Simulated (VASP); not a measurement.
# TiSi (Cmmm) in VASP: further runs

Runs on TiSi. Level: PBE. Tasks: single point.

Program: VASP 6.6.1. These are calculated values, not measurements. Logs are shortened: lines on timing, memory, paths and dates and some standing lists are left out, and cuts for length are marked.

### 1 The crystal as given

It takes space group Cmmm (No. 65, orthorhombic). The conventional cell has a = 3.632 Å, b = 4.235 Å, c = 3.804 Å, α = 90.00°, β = 90.00°, γ = 90.00°. Ti (site symmetry mmm) is surrounded by 8 Si at 2.63 to 2.85 Å and 4 Ti at 2.79 Å. Around Si (site symmetry mmm) lie 8 Ti at 2.63 to 2.85 Å and 4 Si at 2.79 Å.

The cell comes from a database or a generator and needn't be the stable form of this composition.

### 2 Single point, PBE

Contents of INCAR:

```
ADDGRID = F ; ALGO = Normal
EDIFF = 1E-4 ; ENCUT = 460
GGA = PE ; ISIF = 2
ISMEAR = -1 ; LASPH = T
LCHARG = F ; LREAL = F
LWAVE = F ; NELM = 100
PREC = Accurate ; SIGMA = 0.15
```

Contents of KPOINTS:

```
k-points
0
Gamma
  12 12 9
```

Contents of POSCAR:

```
TiSi
1.0
    1.8161780000     -2.1176240000      0.0000000000
    1.8161780000      2.1176240000      0.0000000000
    0.0000000000      0.0000000000      3.8039340000
Ti Si
1 1
Direct
    0.5000000000      0.5000000000      0.0000000000
    0.0000000000      0.0000000000      0.5000000000
```

Potentials or basis: VASP PAW PBE potentials, release 64 (Ti_sv, Si).

Started as:

```
cat potpaw_PBE.64/Ti_sv/POTCAR potpaw_PBE.64/Si/POTCAR > POTCAR
mpirun -np 1 vasp_std > vasp.out
```

OUTCAR:

```text
EDIFF = 1E-4
   ENCUT = 460
   GGA = PE
   ISIF = 2
   ISMEAR = -1
   LASPH = T
   LREAL = F
   NELM = 100
   PREC = Accurate

 Found    215 irreducible k-points:

 Following reciprocal coordinates:
            Coordinates               Weight
  0.000000  0.000000  0.000000      1.000000
  0.083333 -0.000000  0.000000      4.000000
  0.166667 -0.000000  0.000000      4.000000
  0.250000 -0.000000  0.000000      4.000000
  0.333333 -0.000000  0.000000      4.000000
  0.416667  0.000000  0.000000      4.000000
   k-points           NKPTS =    215   k-points in BZ     NKDIM =    215   number of bands    NBANDS=     12
   number of dos      NEDOS =    301   number of ions     NIONS =      2
   total plane-waves  NPLWV =  11200
   dimension x,y,z NGX =    20 NGY =   20 NGZ =   28
   dimension x,y,z NGXF=    40 NGYF=   40 NGZF=   56
   ions per type =               1   1
   NGX,Y,Z   is equivalent  to a cutoff of  11.92, 11.92, 12.24 a.u.
   NGXF,Y,Z  is equivalent  to a cutoff of  23.84, 23.84, 24.47 a.u.
 SYSTEM =  unknown system
   PREC   = accura    normal or accurate (medium, high low for compatibility)
   ISTART =      0    job   : 0-new  1-cont  2-samecut
   ICHARG =      2    charge: 1-file 2-atom 10-const
   ISPIN  =      1    spin polarized calculation?
   LNONCOLLINEAR =      F non collinear calculations
   LSORBIT =      F    spin-orbit coupling
   LASPH  =      T    aspherical Exc in radial PAW
   ENCUT  =  460.0 eV  33.81 Ry    5.81 a.u.   4.88  4.88  6.65*2*pi/ulx,y,z
   NELM   =    100;   NELMIN=  2; NELMDL= -5     # of ELM steps
   EDIFF  = 0.1E-03   stopping-criterion for ELM
   LREAL  =      F    real-space projection
   EDIFFG = 0.1E-02   stopping-criterion for IOM
   NSW    =      0    number of steps for IOM
   IBRION =     -1    ionic relax: 0-MD 1-quasi-New 2-CG
   NFREE  =      0    steps in history (QN), initial steepest desc. (CG)
   ISIF   =      2    stress and relaxation
   ISYM   =      2    0-nonsym 1-usesym 2-fastsym
   POTIM  = 0.5000    time-step for ionic-motion
   TEBEG  =    0.0;   TEEND  =   0.0 temperature during run
   PSTRESS=    0.0 pullay stress
   NELECT =      16.0000    total number of electrons
   NUPDOWN=      -1.0000    fix difference up-down
   EMIN   =  10.00;   EMAX   =-10.00  energy-range for DOS
   EFERMI =   0.00;   METHOD = LEGACY
   ISMEAR =    -1;   SIGMA  =   0.15  broadening in eV -4-tet -1-fermi 0-gaus
   EFERMI_NEDOS =   21; number of points for ismear=-14 and -15
   IALGO  =     38    algorithm
   IMIX   =      4    mixing-type and parameters
     AMIX     =   0.40;   BMIX     =  1.00
     AMIX_MAG =   1.60;   BMIX_MAG =  1.00
  volume/ion in A,a.u.               =      14.63        98.73
  Fermi-wavevector in a.u.,A,eV,Ry     =   1.338725  2.529824 24.384157  1.792185
  Thomas-Fermi vector in A             =   2.467173
   LORBIT       =      0    0 simple, 1 ext, 2 COOP (PROOUT), +10 PAW based schemes
   GGA     = PE    functional components
   LHFCALC =     F    Hartree Fock is set to
   AEXX    =    0.0000 exact exchange contribution
   IVDW    =     0    specifies the selected vdW correction
   LEPSILON=     F    determine dielectric tensor
   LRPA    =     F    only Hartree local field effects (RPA)
 non-spin polarized calculation
  energy-cutoff  :      460.00
  volume of cell :       29.26
 maximum number of plane-waves:       672
   NGX =  9   NGY =  9   NGZ = 13

 number of electron      16.0000007 magnetization

 Free energy of the ion-electron system (eV)
  ---------------------------------------------------
  ext. energy  EPLUGINS =         0.00000000
  ---------------------------------------------------
  free energy    TOTEN  =       -14.36322245 eV

  energy without entropy =      -14.26989022  energy(sigma->0) =      -14.31655634

 E-fermi :  10.1218     XC(G=0): -11.7314

 val. band max:       10.1139021978   @ k =  -0.4167   0.2500   0.2222
 cond. band min:      10.1243743380   @ k =  -0.4167   0.3333   0.1111
 fundamental gap:      0.0104721402
 Fermi energy:        10.1218262399

 k-point     1 :       0.0000    0.0000    0.0000
  band No.  band energies     occupation
      1     -46.5834      2.00000
      2     -22.9889      2.00000
      3     -22.5821      2.00000
      4     -22.4756      2.00000
      5      -1.5988      2.00000
      6       7.7267      2.00000
      7       8.4482      1.99997
      8       8.9922      1.99893
      9      11.7822      0.00003
     10      12.4580      0.00000
     11      13.0271      0.00000
     12      15.2903      0.00000

 k-point     2 :       0.0833   -0.0000    0.0000
  band No.  band energies     occupation
      1     -46.5788      2.00000
      2     -22.9842      2.00000
      3     -22.6021      2.00000
      4     -22.4912      2.00000
      5      -1.4593      2.00000
      6       7.8366      2.00000
      7       8.3517      1.99999
      8       8.9892      1.99895
      9      11.9106      0.00001
     10      12.4839      0.00000
     11      12.8604      0.00000
     12      14.4795      0.00000

 k-point     3 :       0.1667   -0.0000    0.0000
  band No.  band energies     occupation
      1     -46.5662      2.00000
      2     -22.9712      2.00000
      3     -22.6837      2.00000
      4     -22.5060      2.00000
      5      -1.0460      2.00000
      6       8.0914      2.00000
      7       8.1078      2.00000
      8       8.8366      1.99962
      9      12.1782      0.00000
     10      12.5107      0.00000
     11      12.6496      0.00000
     12      13.0656      0.00000

 k-point     4 :       0.2500   -0.0000    0.0000
  band No.  band energies     occupation
      1     -46.5488      2.00000
      2     -22.9535      2.00000
      3     -22.8145      2.00000
      4     -22.5046      2.00000
      5      -0.3730      2.00000
      6       7.7492      2.00000
      7       7.8075      2.00000
      8       8.7163      1.99983
      9      12.1594      0.00000
     10      12.3225      0.00000
     11      12.5124      0.00000
     12      13.1636      0.00000

 k-point     5 :       0.3333   -0.0000    0.0000
  band No.  band energies     occupation
      1     -46.5314      2.00000
      2     -22.9483      2.00000
      3     -22.9357      2.00000
      4     -22.4981      2.00000
      5       0.5367      2.00000
      6       6.3582      2.00000
      7       7.5327      2.00000
      8       9.0145      1.99876
      9      11.8752      0.00002
     10      12.3903      0.00000
     11      12.9522      0.00000
     12      13.9270      0.00000

 k-point     6 :       0.4167    0.0000    0.0000
  band No.  band energies     occupation
      1     -46.5186      2.00000
      2     -23.0459      2.00000
      3     -22.9226      2.00000
      4     -22.4922      2.00000
      5       1.6314      2.00000
      6       4.8183      2.00000
      7       7.3434      2.00000
      8       9.2232      1.99501
      9      11.7903      0.00003
     10      12.4353      0.00000
     11      13.7350      0.00000
     12      14.8010      0.00000

 [... further k-points ...]

------------------------ aborting loop because EDIFF is reached ----------------------------------------

  FORCE on cell =-STRESS in cart. coord.  units (eV):
  Direction    XX          YY          ZZ          XY          YZ          ZX
  --------------------------------------------------------------------------------------
  -------------------------------------------------------------------------------------
  Total        0.0177299     -0.0727295     -0.0160319      0.0000000      0.0000000      0.0000000
  in kB        0.9708400     -3.9824556     -0.8778616      0.0000000      0.0000000      0.0000000
  external PRESSURE =      -1.2964924 kB  Pullay stress =       0.0000000 kB

 VOLUME and BASIS-vectors are now :
 -----------------------------------------------------------------------------
  energy-cutoff  :      460.00
  volume of cell :       29.26
      direct lattice vectors                 reciprocal lattice vectors
     1.816178000 -2.117624000  0.000000000     0.275303412 -0.236113682  0.000000000
     1.816178000  2.117624000  0.000000000     0.275303412  0.236113682  0.000000000
     0.000000000  0.000000000  3.803934000     0.000000000  0.000000000  0.262885739

 POSITION                                       TOTAL-FORCE (eV/Angst)
 -----------------------------------------------------------------------------------
      1.81618      0.00000      0.00000         0.000000      0.000000      0.000000
      0.00000      0.00000      1.90197         0.000000     -0.000000      0.000000
 -----------------------------------------------------------------------------------
    total drift:                                0.000000      0.000000     -0.000000

  FREE ENERGIE OF THE ION-ELECTRON SYSTEM (eV)
  ---------------------------------------------------
  free  energy   TOTEN  =       -14.3632224518 eV

  energy  without entropy=      -14.2698902199  energy(sigma->0) =      -14.31655634
```

Run time: 17 s. Hardware: 1 thread of Intel Xeon 6975P-C (Granite Rapids), shared host; peak memory 0.18 GiB.

These settings aren't checked as converged: the numbers below hold their error.

Results:

| Item | Value |
| --- | --- |
| Free energy | -14.3632 eV |
| Pressure | -0.1 GPa |
| Band gap on the k mesh | none (metal or under the smearing width) |

### 3 Single point, PBE

INCAR is that of step 2.

KPOINTS is that of step 2.

Contents of POSCAR:

```
TiSi
1.0
    1.8161780000     -2.1176240000      0.0000000000
    1.8161780000      2.1176240000      0.0000000000
    0.0000000000      0.0000000000      3.8039340000
Ti Si
1 1
Direct
    0.4834930000      0.4984350000      0.0139910000
   -0.0019200000      0.0131110000      0.5008130000
```

Potentials or basis: VASP PAW PBE potentials, release 64 (Ti_sv, Si).

Started as:

```
cat potpaw_PBE.64/Ti_sv/POTCAR potpaw_PBE.64/Si/POTCAR > POTCAR
mpirun -np 1 vasp_std > vasp.out
```

Run time: 48 s. Hardware: 1 thread of Intel Xeon 6975P-C (Granite Rapids), shared host; peak memory 0.31 GiB.

These settings aren't checked as converged: the numbers below hold their error.

What came out:

- Free energy: -14.3441 eV
- Pressure: 0.2 GPa
- Largest force: 0.531 eV/Å
- Band gap on the k mesh: none (metal or under the smearing width)

### 4 Single point, PBE

INCAR, as its differences from that of step 3:

```diff
@@ -1,3 +1,3 @@
 ADDGRID = F ; ALGO = Normal
-EDIFF = 1E-4 ; ENCUT = 460
+EDIFF = 1E-5 ; ENCUT = 460
 GGA = PE ; ISIF = 2
```

KPOINTS is that of step 3.

Contents of POSCAR:

```
TiSi
1.0
    1.8161780000     -2.1176240000      0.0000000000
    1.8161780000      2.1176240000      0.0000000000
    0.0000000000      0.0000000000      3.8039340000
Ti Si
1 1
Direct
    0.5000000000      0.5000000000      0.0000000000
    0.0000000000      0.0000000000      0.5000000000
```

Started as:

```
cat potpaw_PBE.64/Ti_sv/POTCAR potpaw_PBE.64/Si/POTCAR > POTCAR
mpirun -np 1 vasp_std > vasp.out
```

Run time: 18 s. Hardware: 1 thread of Intel Xeon 6975P-C (Granite Rapids), shared host; peak memory 0.18 GiB.

These settings aren't checked as converged: the numbers below hold their error.

Results:

```
Free energy            : -14.3632 eV
Pressure               : -0.1 GPa
Band gap on the k mesh : none (metal or under the smearing width)
```

### 5 Single point, PBE

INCAR is that of step 4.

KPOINTS is that of step 4.

Contents of POSCAR:

```
TiSi
1.0
    1.8161780000     -2.1176240000      0.0000000000
    1.8161780000      2.1176240000      0.0000000000
    0.0000000000      0.0000000000      3.8039340000
Ti Si
1 1
Direct
    0.4834930000      0.4984350000      0.0139910000
   -0.0019200000      0.0131110000      0.5008130000
```

Potentials or basis: VASP PAW PBE potentials, release 64 (Ti_sv, Si).

Started as:

```
cat potpaw_PBE.64/Ti_sv/POTCAR potpaw_PBE.64/Si/POTCAR > POTCAR
mpirun -np 1 vasp_std > vasp.out
```

OUTCAR:

```text
EDIFF = 1E-5
   ENCUT = 460
   GGA = PE
   ISIF = 2
   ISMEAR = -1
   LASPH = T
   LREAL = F
   NELM = 100
   PREC = Accurate

 Found    650 irreducible k-points:

 Following reciprocal coordinates:
            Coordinates               Weight
  0.000000  0.000000  0.000000      1.000000
  0.083333 -0.000000  0.000000      2.000000
 -0.000000  0.083333  0.000000      2.000000
  0.166667 -0.000000  0.000000      2.000000
 -0.000000  0.166667  0.000000      2.000000
  0.250000 -0.000000  0.000000      2.000000
   k-points           NKPTS =    650   k-points in BZ     NKDIM =    650   number of bands    NBANDS=     12
   number of dos      NEDOS =    301   number of ions     NIONS =      2
   total plane-waves  NPLWV =  11200
   dimension x,y,z NGX =    20 NGY =   20 NGZ =   28
   dimension x,y,z NGXF=    40 NGYF=   40 NGZF=   56
   ions per type =               1   1
   NGX,Y,Z   is equivalent  to a cutoff of  11.92, 11.92, 12.24 a.u.
   NGXF,Y,Z  is equivalent  to a cutoff of  23.84, 23.84, 24.47 a.u.
 SYSTEM =  unknown system
   PREC   = accura    normal or accurate (medium, high low for compatibility)
   ISTART =      0    job   : 0-new  1-cont  2-samecut
   ICHARG =      2    charge: 1-file 2-atom 10-const
[... 59 lines left out ...]
 Fermi energy:        10.1201994792

 k-point     1 :       0.0000    0.0000    0.0000
  band No.  band energies     occupation
      1     -46.5804      2.00000
      2     -22.9857      2.00000
      3     -22.5800      2.00000
      4     -22.4734      2.00000
      5      -1.5984      2.00000
      6       7.6925      2.00000
      7       8.4809      1.99996
      8       8.9870      1.99895
      9      11.7764      0.00003
     10      12.4571      0.00000
     11      13.0254      0.00000
     12      15.2954      0.00000
[... 61 lines left out ...]
 k-point     6 :       0.2500   -0.0000    0.0000
  band No.  band energies     occupation
      1     -46.5457      2.00000
      2     -22.9503      2.00000
      3     -22.8127      2.00000
      4     -22.5024      2.00000
      5      -0.3730      2.00000
      6       7.6762      2.00000
      7       7.8771      2.00000
      8       8.7123      1.99983
      9      12.1451      0.00000
     10      12.3222      0.00000
     11      12.4971      0.00000
     12      13.1966      0.00000

 [... further k-points ...]
[... 5 lines left out ...]
  --------------------------------------------------------------------------------------
  -------------------------------------------------------------------------------------
  Total        0.0991513     -0.0390801      0.0859590     -0.0002192     -0.0001794     -0.0769519
  in kB        5.4292388     -2.1399132      4.7068631     -0.0120018     -0.0098224     -4.2136619
  external PRESSURE =       2.6653962 kB  Pullay stress =       0.0000000 kB

 VOLUME and BASIS-vectors are now :
 -----------------------------------------------------------------------------
  energy-cutoff  :      460.00
  volume of cell :       29.26
      direct lattice vectors                 reciprocal lattice vectors
     1.816178000 -2.117624000  0.000000000     0.275303412 -0.236113682  0.000000000
     1.816178000  2.117624000  0.000000000     0.275303412  0.236113682  0.000000000
     0.000000000  0.000000000  3.803934000     0.000000000  0.000000000  0.262885739

 POSITION                                       TOTAL-FORCE (eV/Angst)
 -----------------------------------------------------------------------------------
      1.78336      0.03164      0.05322         0.331766      0.000194     -0.414452
      1.83650     -2.08579      1.90506        -0.331766     -0.000194      0.414452
 -----------------------------------------------------------------------------------
    total drift:                               -0.000033      0.000042      0.000290

  FREE ENERGIE OF THE ION-ELECTRON SYSTEM (eV)
  ---------------------------------------------------
  free  energy   TOTEN  =       -14.3441197305 eV

  energy  without entropy=      -14.2513793074  energy(sigma->0) =      -14.29774952
```

stdout:

```text
POSCAR found type information on POSCAR TiSi
 POSCAR found :  2 types and       2 ions
 scaLAPACK will be used
 LDA part: xc-table for (Slater+PW92), standard interpolation
 POSCAR, INCAR and KPOINTS ok, starting setup
 FFT: planning ... GRIDC
 FFT: planning ... GRID_SOFT
 FFT: planning ... GRID
 WAVECAR not read
 entering main loop
```

Wall time 54 s (1 thread of Intel Xeon 6975P-C (Granite Rapids), shared host); peak memory 0.31 GiB.

The run converged, but some of its settings lie outside the range that counts as converged, so its numbers aren't taken as properties of the crystal.

What came out:

```
Free energy            : -14.3441 eV
Pressure               : 0.3 GPa
Largest force          : 0.531 eV/Å
Band gap on the k mesh : none (metal or under the smearing width)
```
